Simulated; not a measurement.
# TaSeS (P3m1): a series of runs

One crystal, TaSeS, is run at these levels: LDA, r2SCAN; tasks: band structure, single point, equation of state.

Program: an electronic-structure code. These are calculated values, not measurements. Logs are shortened: lines on timing, memory, paths and dates and some standing lists are left out, and cuts for length are marked.

## (1) Starting point

It takes space group P3m1 (No. 156, trigonal). The conventional cell has a = 3.433 Å, b = 3.433 Å, c = 6.400 Å, α = 90.00°, β = 90.00°, γ = 120.00°. Ta (site symmetry 3m) is surrounded by 3 S at 2.49 Å and 3 Se at 2.62 Å. Se (site symmetry 3m) has 3 Ta at 2.62 Å as nearest neighbours. S (site symmetry 3m) has 3 Ta at 2.49 Å as nearest neighbours.

The cell comes from a database or a generator and needn't be the stable form of this composition.

## (2) Band structure, LDA

The input, input.yaml:

```yaml
crystal:
  lattice:
    - [3.4333277683, 0.0, 0.0]
    - [-1.7166638842, 2.9733490669, 0.0]
    - [0.0, 0.0, 6.39995]
  atoms:
    - { symbol: Ta, position: [0.0, 0.0, 0.010597] }
    - { symbol: Se, position: [0.6666666667, 0.3333333333, 0.743908] }
    - { symbol: S, position: [0.3333333333, 0.6666666667, 0.245495] }
hamiltonian:
  xc: lda
  pseudopotentials: { kind: paw }
kpoints:
  mp_grid: { grid: [9, 9, 4] }
  band_path:
    path:
      - [[0.0, 0.0, 0.0], [0.5, 0.0, 0.0], [0.3333333333, 0.3333333333, 0.0], [0.0, 0.0, 0.0], [0.0, 0.0, 0.5], [0.5, 0.0, 0.5], [0.3333333333, 0.3333333333, 0.5], [0.0, 0.0, 0.5]]
      - [[0.5, 0.0, 0.5], [0.5, 0.0, 0.0]]
      - [[0.3333333333, 0.3333333333, 0.0], [0.3333333333, 0.3333333333, 0.5]]
    npoints: 14
scf:
  occupations: { method: fermi_dirac, width: 0.05 }
  n_extra_bands: 7
output:
  forces: true
  stress: true
  eigenvalues: true
  fatbands: true
```

Potentials or basis: built-in PAW.

Started as:

```sh
dft run input.yaml --threads 2 --pin off --max-ram 5632MiB --backend cpu --events-out ev --progress --plain --runs-dir out
```

Log:

```text
Warning: RAYON_NUM_THREADS=2 ignored (pool sized by the plan → 2); use --threads N
scf.n_extra_bands = 7 over 18 filled bands (N_el = 35.0): the run solves 25 bands
Engine: dft, x86_64-unknown-linux-gnu
Pseudopotentials: kind: paw
Pseudopotential: Ta, paw, valence charge 13, recommended cutoff 420 eV (normal), Ta.paw
Pseudopotential: Se, paw, valence charge 16, recommended cutoff 420 eV (normal), Se.paw
Pseudopotential: S, paw, valence charge 6, recommended cutoff 420 eV (normal), S.paw
Functional definition: SPW92
  exchange = slater_x
  correlation = pw_c
Crystal: 3 atoms, lattice volume = 65.334 Å³
Basis set: ecut = 420 eV, 1305 PW (Γ)
Bands: 25, of which v1, the nominal top of the filled ones, is band 18 counted from 1 (17 counted from 0)
Symmetry: 6 space group operations
Space group: P3m1 (ITA 156), of the structure as read, at distance tolerance 4.0e-5 Å
k-points: 43 of 324 (time reversal used)
Non-local potential: Ta, projectors of the file, l = 0: 3, l = 1: 2, l = 2: 2, l = 3: 1
Non-local potential: Se, projectors of the file, l = 0: 2, l = 1: 2, l = 2: 3, l = 3: 1
Non-local potential: S, projectors of the file, l = 0: 2, l = 1: 2, l = 2: 2
PAW form: soft (Blöchl's): semilocal exchange-correlation on the pseudo side does not see the compensation charge
PAW frozen core: Ta, regenerated for the run's functional, and the local potential with it (the file was generated under x = pbe(κ = 0.804, μ = 0.2195149727645171), c = pbe(β = 0.06672455060314922))
PAW frozen core: Se, regenerated for the run's functional, and the local potential with it (the file was generated under x = pbe(κ = 0.804, μ = 0.2195149727645171), c = pbe(β = 0.06672455060314922))
PAW frozen core: S, regenerated for the run's functional, and the local potential with it (the file was generated under x = pbe(κ = 0.804, μ = 0.2195149727645171), c = pbe(β = 0.06672455060314922))
PAW one-centre angular grid: Ta, 590 points (default); XC on 64 Gauss nodes
PAW one-centre angular grid: Se, 590 points (default); XC on 64 Gauss nodes
PAW one-centre angular grid: S, 110 points (default); XC on 64 Gauss nodes
Initial density: superposition of atomic densities (neutral atoms: chi_scale 0, normalization atom), corrected by the library's trained network
Initial wavefunctions: pseudopotential atomic-orbital guess
Functional: x = slater, c = lda
SCF iter   1: F=—  HF=-15938.171959 eV  |F-HF|=—  |Δ(HF+E_count)|=         —  Δρ=5.77e-3  dr2=3.08e-2  ethr=1.77e-3  ⟨swp⟩=5.8  Hψ=5200  notcnv=0  defer=7
preconditioner: auto → LDOS  [metal: Δε(μ)=0.028 eV  Ē_g=10.021 eV  σ=0.050 eV  W_gap=0.13  n_scr=22 (ndim 8)  ℏωp=18.9 eV  f_vac=0.045  D(μ)=2.11/eV (n_scr^D=22)  β→1.0]
SCF iter   2: F=—  HF=-15938.166825 eV  |F-HF|=—  |Δ(HF+E_count)|=   5.13e-3  Δρ=1.67e-3  dr2=1.73e-3  ethr=8.80e-5  ⟨swp⟩=1.9  Hψ=1507  notcnv=0  defer=48
SCF iter   3: F=—  HF=-15938.166585 eV  |F-HF|=—  |Δ(HF+E_count)|=   2.40e-4  Δρ=7.60e-4  dr2=6.68e-4  ethr=4.94e-6  ⟨swp⟩=2.0  Hψ=1723  notcnv=0  defer=48
SCF iter   4: F=—  HF=-15938.166315 eV  |F-HF|=—  |Δ(HF+E_count)|=   2.70e-4  Δρ=1.72e-4  dr2=2.17e-5  ethr=1.91e-6  ⟨swp⟩=2.0  Hψ=1722  notcnv=0  defer=48
SCF iter   5: F=—  HF=-15938.166303 eV  |F-HF|=—  |Δ(HF+E_count)|=   1.19e-5  Δρ=4.91e-5  dr2=1.48e-6  ethr=6.21e-8  ⟨swp⟩=2.0  Hψ=1724  notcnv=0  defer=48
SCF iter   6: F=-15938.166303 eV  HF=-15938.166303 eV  |F-HF|=5.62e-8  |Δ(HF+E_count)|=   4.73e-7  Δρ=1.06e-5  dr2=9.19e-8  ethr=2.86e-10  ⟨swp⟩=7.7  Hψ=5527  notcnv=0
SCF 1 converged in 6 iterations: F = -15938.166303 eV  dr2 = 9.19e-8
NSCF: frozen V_eff on 129 k-points
SCF converged after 6 iterations
Free energy (F): -15938.166303 eV
Harris-Foulkes:  -15938.166303 eV  (|F-HF|=5.62e-8)
Internal energy: -15938.150517 eV  (E = F + TS)
E sigma→0 (E₀):  -15938.158410 eV
Entropy (-TS):   -0.015786 eV (-5.262 meV/atom)
Fermi energy:    9.965422 eV
--- Per-component energies (eV) ---
  E_band       = -575.864909
  E_kinetic    = 590.743351
  E_local      = -4028.491337  (includes V_loc(G=0)·N_el)
  E_nonlocal   = -540.023943
  E_hartree    = 1850.859023
  E_xc         = -416.324281
  E_vxc        = -389.844966  (∫ρ·V_xc dr)
  E_paw        = -10544.399725  (= ΣΔE_a)
  E_vpaw       = 90.049015  (= ΣTr[D̂ρ^β])
  E_aug_tail   = -0.000446  (compensation charges beyond the density's cutoff)
  E_ewald      = -2853.142623
  E_core_change = 2.629463  (= ΣΔE_core)
  E_smearing   = -0.015786  (= −TS)
  E_closure    = 0.000000  (closes the sum)
  Σ components = -15938.166303   (vs F -15938.166303, Δ=0.00e0)
--- Forces (eV/Å), atoms counted from 1 ---
  atom   1  Ta     0.00000000     0.00000000    -0.01762474
  atom   2  Se    -0.00000000    -0.00000000     0.62575770
  atom   3  S      0.00000000     0.00000000    -0.60844535
  max |Σ_I F_I| component: 3.12e-4 eV/Å
--- Stress (GPa, compression-positive) ---
       -6.849683       0.000000       0.000000
        0.000000      -6.849683       0.000000
        0.000000       0.000000      -6.960682
  P = ⅓ Tr σ = -6.8867 GPa (-68.867 kbar)
--- Band table (eV; the first three rows and the last of 43) ---
  k-point 0: bands = ["-58.7799", "-37.8993", "-37.8993", "-37.8897", "-37.8897", "-37.8841", "-25.2124", "-25.2124", "-25.2099", "-4.6522", "-3.1425", "3.4914", "6.5275", "6.5275", "8.5202", "9.7994", "9.7994", "9.9765", "10.1588", "10.1588", "13.7756", "13.7756", "14.3300", "15.3353", "19.1295"]
  k-point 1: bands = ["-58.7799", "-37.8993", "-37.8993", "-37.8897", "-37.8897", "-37.8841", "-25.2124", "-25.2124", "-25.2099", "-4.5664", "-3.2939", "3.8864", "6.5370", "6.5370", "7.5090", "9.7491", "9.7491", "10.1509", "10.1509", "10.5082", "13.9024", "13.9024", "14.8836", "15.5573", "19.2031"]
  k-point 2: bands = ["-58.7799", "-37.8993", "-37.8993", "-37.8897", "-37.8897", "-37.8841", "-25.2124", "-25.2124", "-25.2099", "-4.4586", "-3.4642", "4.4433", "6.5467", "6.5467", "6.5990", "9.7001", "9.7001", "10.1432", "10.1432", "10.7667", "14.0329", "14.0329", "15.3625", "16.1597", "18.3539"]
  k-point 42: bands = ["-58.7700", "-37.8984", "-37.8981", "-37.8901", "-37.8897", "-37.8828", "-25.3664", "-25.3630", "-25.1608", "-2.7521", "-2.6893", "4.8818", "4.8942", "5.0594", "6.4330", "6.6678", "6.7092", "11.1759", "11.2048", "11.3417", "14.4943", "14.7641", "16.7335", "17.2225", "17.4914"]
```

Wall time 16 s (2 threads of Intel Xeon at 2.50GHz (Skylake/Cascade Lake), shared host); peak memory 0.43 GiB.

Results:

```
Free energy            : -15938.1663 eV
Pressure               : -6.9 GPa
Largest force          : 0.626 eV/Å
Band gap on the k mesh : none (metal or under the smearing width)
```

Forces on the atoms (eV/Å):
```
Ta   0.000  0.000 -0.018
Se   0.000  0.000  0.626
S    0.000  0.000 -0.608
```

Stress tensor (GPa, compression positive):
```
-6.85  0.00  0.00
 0.00 -6.85  0.00
 0.00  0.00 -6.96
```

Levels at the corners of the path, in eV from the Fermi level:
| point | band 14 | band 15 | band 16 | band 17 | band 18 | band 19 | band 20 | band 21 |
| --- | --- | --- | --- | --- | --- | --- | --- | --- |
| Γ | -3.44 | -1.45 | -0.17 | -0.17 | 0.01 | 0.19 | 0.19 | 3.81 |
| M | -4.09 | -3.48 | -3.08 | -1.63 | -0.87 | 2.30 | 2.79 | 3.77 |
| K | -4.80 | -3.57 | -3.33 | -3.10 | 1.37 | 1.74 | 1.84 | 3.72 |
| Γ | -3.44 | -1.45 | -0.17 | -0.17 | 0.01 | 0.19 | 0.19 | 3.81 |
| A | -3.42 | -3.37 | -0.27 | -0.27 | 0.18 | 0.18 | 0.80 | 4.07 |
| L | -4.06 | -3.56 | -2.19 | -1.43 | -1.18 | 2.30 | 2.77 | 4.11 |
| H | -4.91 | -3.53 | -3.30 | -3.26 | 1.21 | 1.24 | 1.38 | 4.53 |
| A | -3.42 | -3.37 | -0.27 | -0.27 | 0.18 | 0.18 | 0.80 | 4.07 |
| L | -4.06 | -3.56 | -2.19 | -1.43 | -1.18 | 2.30 | 2.77 | 4.11 |
| M | -4.09 | -3.48 | -3.08 | -1.63 | -0.87 | 2.30 | 2.79 | 3.77 |
| K | -4.80 | -3.57 | -3.33 | -3.10 | 1.37 | 1.74 | 1.84 | 3.72 |
| H | -4.91 | -3.53 | -3.30 | -3.26 | 1.21 | 1.24 | 1.38 | 4.53 |

Caveat: spin-orbit coupling is left out, which moves the levels of the heavy elements; the PAW data sets come from PBE, with cores solved anew for the run's functional, which leaves a small shift of forces and pressure.

## (3) Single point, LDA, 20.47 Å³/atom (volume scaled by 0.94)

The input, input.yaml:

```yaml
crystal:
  lattice:
    - [3.3632401885, 0.0, 0.0]
    - [-1.6816200943, 2.9126514423, 0.0]
    - [0.0, 0.0, 6.2693021165]
  atoms:
    - { symbol: Ta, position: [0.0, 0.0, 0.010597] }
    - { symbol: Se, position: [0.6666666667, 0.3333333333, 0.743908] }
    - { symbol: S, position: [0.3333333333, 0.6666666667, 0.245495] }
hamiltonian:
  xc: lda
  pseudopotentials: { kind: paw }
kpoints:
  mp_grid: { grid: [9, 9, 4] }
scf:
  occupations: { method: fermi_dirac, width: 0.05 }
output:
  forces: true
  stress: true
  eigenvalues: true
```

Potentials or basis: built-in PAW.

Started as:

```sh
dft run input.yaml --threads 2 --pin off --max-ram 5632MiB --backend cpu --events-out ev --progress --plain --runs-dir out
```

Log:

```text
Warning: RAYON_NUM_THREADS=2 ignored (pool sized by the plan → 2); use --threads N
[... 8 set-up lines as earlier in the session ...]
Crystal: 3 atoms, lattice volume = 61.414 Å³
Basis set: ecut = 420 eV, 1209 PW (Γ)
Bands: 22, of which v1, the nominal top of the filled ones, is band 18 counted from 1 (17 counted from 0)
[... 1 set-up line as earlier in the session ...]
Space group: P3m1 (ITA 156), of the structure as read, at distance tolerance 3.9e-5 Å
k-points: 43 of 324 (time reversal used)
[... 13 set-up lines as earlier in the session ...]
SCF iter   1: F=—  HF=-15938.259537 eV  |F-HF|=—  |Δ(HF+E_count)|=         —  Δρ=5.81e-3  dr2=2.58e-2  ethr=1.77e-3  ⟨swp⟩=6.0  Hψ=4515  notcnv=0
preconditioner: auto → LDOS  [metal: Δε(μ)=0.035 eV  Ē_g=8.644 eV  σ=0.050 eV  W_gap=0.17  n_scr=22 (ndim 8)  ℏωp=19.5 eV  f_vac=0.030  D(μ)=2.01/eV (n_scr^D=22)  β→1.0]
SCF iter   2: F=—  HF=-15938.254877 eV  |F-HF|=—  |Δ(HF+E_count)|=   4.66e-3  Δρ=1.66e-3  dr2=2.16e-3  ethr=7.37e-5  ⟨swp⟩=2.2  Hψ=1651  notcnv=0  defer=1
SCF iter   3: F=—  HF=-15938.254611 eV  |F-HF|=—  |Δ(HF+E_count)|=   2.65e-4  Δρ=8.17e-4  dr2=5.86e-4  ethr=6.16e-6  ⟨swp⟩=2.0  Hψ=1657  notcnv=0  defer=1
SCF iter   4: F=—  HF=-15938.254362 eV  |F-HF|=—  |Δ(HF+E_count)|=   2.49e-4  Δρ=1.85e-4  dr2=2.79e-5  ethr=1.67e-6  ⟨swp⟩=2.0  Hψ=1657  notcnv=0  defer=1
SCF iter   5: F=—  HF=-15938.254354 eV  |F-HF|=—  |Δ(HF+E_count)|=   8.20e-6  Δρ=4.70e-5  dr2=1.49e-6  ethr=7.97e-8  ⟨swp⟩=2.0  Hψ=1656  notcnv=0  defer=1
SCF iter   6: F=—  HF=-15938.254353 eV  |F-HF|=—  |Δ(HF+E_count)|=   4.66e-7  Δρ=1.06e-5  dr2=1.10e-7  ethr=4.27e-9  ⟨swp⟩=2.0  Hψ=1663  notcnv=0  defer=1
SCF iter   7: F=-15938.254353 eV  HF=-15938.254353 eV  |F-HF|=2.00e-9  |Δ(HF+E_count)|=   1.36e-8  Δρ=2.86e-6  dr2=3.96e-9  ethr=2.86e-10  ⟨swp⟩=5.5  Hψ=3825  notcnv=0
SCF 1 converged in 7 iterations: F = -15938.254353 eV  dr2 = 3.96e-9
SCF converged after 7 iterations
Free energy (F): -15938.254353 eV
Harris-Foulkes:  -15938.254353 eV  (|F-HF|=2.00e-9)
Internal energy: -15938.239141 eV  (E = F + TS)
E sigma→0 (E₀):  -15938.246747 eV
Entropy (-TS):   -0.015212 eV (-5.071 meV/atom)
Fermi energy:    10.909690 eV
--- Per-component energies (eV) ---
  E_band       = -545.122094
  E_kinetic    = 595.465352
  E_local      = -3943.967041  (includes V_loc(G=0)·N_el)
  E_nonlocal   = -539.425439
  E_hartree    = 1822.681626
  E_xc         = -418.250289
  E_vxc        = -392.300770  (∫ρ·V_xc dr)
  E_paw        = -10544.772213  (= ΣΔE_a)
  E_vpaw       = 89.743836  (= ΣTr[D̂ρ^β])
  E_aug_tail   = -0.000476  (compensation charges beyond the density's cutoff)
  E_ewald      = -2912.600125
  E_core_change = 2.629463  (= ΣΔE_core)
  E_smearing   = -0.015212  (= −TS)
  E_closure    = -0.000000  (closes the sum)
  Σ components = -15938.254353   (vs F -15938.254353, Δ=0.00e0)
--- Forces (eV/Å), atoms counted from 1 ---
  atom   1  Ta    -0.00000000    -0.00000000    -0.02444612
  atom   2  Se     0.00000000     0.00000000    -0.29177498
  atom   3  S      0.00000000    -0.00000000     0.31621522
  max |Σ_I F_I| component: 5.88e-6 eV/Å
--- Stress (GPa, compression-positive) ---
       -0.107584      -0.000000       0.000000
       -0.000000      -0.107584      -0.000000
        0.000000      -0.000000       0.432354
  P = ⅓ Tr σ = 0.0724 GPa (0.724 kbar)
--- Band table (eV; the first three rows and the last of 43) ---
  k-point 0: bands = ["-57.6473", "-37.0137", "-37.0137", "-37.0010", "-37.0010", "-36.9936", "-24.1481", "-24.1077", "-24.1077", "-4.0842", "-2.3638", "4.0971", "7.2820", "7.2820", "9.4503", "10.8304", "10.8304", "10.8721", "11.1013", "11.1013", "15.0115", "15.0115"]
  k-point 1: bands = ["-57.6474", "-37.0137", "-37.0137", "-37.0010", "-37.0010", "-36.9936", "-24.1482", "-24.1077", "-24.1077", "-3.9882", "-2.5427", "4.5360", "7.2921", "7.2921", "8.3378", "10.7750", "10.7750", "11.0909", "11.0909", "11.5213", "15.1606", "15.1606"]
  k-point 2: bands = ["-57.6474", "-37.0137", "-37.0137", "-37.0010", "-37.0010", "-36.9936", "-24.1482", "-24.1077", "-24.1077", "-3.8673", "-2.7417", "5.1587", "7.3022", "7.3022", "7.3502", "10.7211", "10.7211", "11.0810", "11.0810", "11.8433", "15.3152", "15.3152"]
  k-point 42: bands = ["-57.6335", "-37.0124", "-37.0120", "-37.0016", "-37.0011", "-36.9918", "-24.3072", "-24.3027", "-24.0817", "-1.9506", "-1.8962", "5.5538", "5.6006", "5.6966", "7.2156", "7.4966", "7.5352", "12.1572", "12.2179", "12.3914", "15.8117", "16.0332"]
```

Run time: 5.5 s. Hardware: 2 threads of Intel Xeon at 2.50GHz (Skylake/Cascade Lake), shared host; peak memory 0.41 GiB.

Results:

| Quantity | Value |
| --- | --- |
| Free energy | -15938.2544 eV |
| Pressure | 0.1 GPa |
| Largest force | 0.316 eV/Å |
| Band gap on the k mesh | none (metal or under the smearing width) |

Caveat: the PAW data sets come from PBE, with cores solved anew for the run's functional, which leaves a small shift of forces and pressure.

## (4) Single point, LDA, 20.91 Å³/atom (volume scaled by 0.96)

Edit input.yaml of step 3 so:

```diff
@@ -2,5 +2,5 @@
   lattice:
-    - [3.3632401885, 0.0, 0.0]
-    - [-1.6816200943, 2.9126514423, 0.0]
-    - [0.0, 0.0, 6.2693021165]
+    - [3.3869257589, 0.0, 0.0]
+    - [-1.6934628795, 2.933163748, 0.0]
+    - [0.0, 0.0, 6.313453586]
   atoms:
```

Started as:

```sh
dft run input.yaml --threads 2 --pin off --max-ram 5632MiB --backend cpu --events-out ev --progress --plain --runs-dir out
```

Run time: 5.5 s. Hardware: 2 threads of Intel Xeon at 2.50GHz (Skylake/Cascade Lake), shared host; peak memory 0.41 GiB.

The run converged. Its results:

```yaml
Free_energy: -15938.2442 eV
Pressure: -2.5 GPa
Largest_force: 0.039 eV/Å
Band_gap_on_the_k_mesh: none (metal or under the smearing width)
```

Caveat: the PAW data sets come from PBE, with cores solved anew for the run's functional, which leaves a small shift of forces and pressure.

(Continued in part 2 of 2.)
